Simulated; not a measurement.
## YCu: computed properties

These are results of an electronic-structure code, DFT r2SCAN, scalar-relativistic, plane waves, PAW, not measurements.

Cutoff 500 eV; k points 12×12×12 on the computed 2-atom cell (Γ-centred); Gaussian smearing, width 0.10 eV; no spin polarisation.

The structure is relaxed at this level of theory with its symmetry kept. Whether it is the stable form of this composition wasn't checked.

```cif
data_structure
_symmetry_space_group_name_H-M 'P 1'
_symmetry_Int_Tables_number 1
_cell_length_a 3.4629
_cell_length_b 3.4629
_cell_length_c 3.4629
_cell_angle_alpha 90.000
_cell_angle_beta 90.000
_cell_angle_gamma 90.000
_cell_volume 41.53
loop_
_atom_site_label
_atom_site_type_symbol
_atom_site_fract_x
_atom_site_fract_y
_atom_site_fract_z
_atom_site_occupancy
Y1 Y 0.00000 0.00000 0.00000 1
Cu1 Cu 0.50000 0.50000 0.50000 1
```

| Item | Value |
| --- | --- |
| Space group | Pm-3m (No. 221) |
| Volume per atom | 20.76 Å³ |
| Generalised Kohn–Sham band gap | none (metal) |
| Density of states at the Fermi level | 1.08 states/eV per cell |
| Löwdin character within 0.5 eV of the Fermi level | Y 4d 64 %, Cu 3d 8 %, unprojected 17 % |
| Bulk modulus | 75 GPa |
| Its pressure derivative | 3.9 |
| Bader charges (e) | Y (1 in the cell) 1.51, Cu (1 in the cell) -1.51 |

Wall time of the runs with 2 atoms in the input, where recorded: r2SCAN single point (5 runs), 9.8 to 34 s each; r2SCAN cell relaxation, 44 s. They ran on one thread of Arm Neoverse V1. This isn't a like-for-like benchmark. The hosts were shared, so the times are rough. The program was a development build.
